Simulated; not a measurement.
**ZnS (Wurtzite-2H): the effect of functional**

Crystal: ZnS (Wurtzite-2H).

```
Zn S
1.0
     3.81100    0.00000    0.00000
    -1.90550    3.30042    0.00000
     0.00000    0.00000    6.23400
Zn S
2 2
Direct
  0.66667 0.33333 0.50000
  0.33333 0.66667 0.00000
  0.66667 0.33333 0.88500
  0.33333 0.66667 0.38500
```

Alike in all runs:

- Program: an electronic-structure code
- Task: band structure
- Potentials or basis: all-electron LAPW, scalar-relativistic
- Basis error allowed: 0.002 eV/atom
- k mesh: 8 × 8 × 5
- Occupations: fermi-dirac, width 0.05 eV
- Spin: no spin polarisation

```csv
functional,cutoff,gap on the mesh (eV),pressure (GPa),largest force (eV/Å)
LDA,265 eV (chosen from the basis error),1.99,-3.9,0.30
PBEsol,264 eV (chosen from the basis error),2.11,-1.3,0.31
r2SCAN,264 eV (chosen from the basis error),?,?,?
```

Question: What does the run with functional r2SCAN give?

Answer: gap on the mesh 2.83 eV; pressure 0.2 GPa; largest force 0.32 eV/Å.

Runs at the PBE level aren't shown here.

Wall time of the runs with 4 atoms in the input: LDA band structure, 31 s; PBEsol band structure, 32 s; r2SCAN band structure, 35 s. They ran on 2 threads of Arm Neoverse V1. This isn't a like-for-like benchmark. The hosts were shared, and the program was a development build.
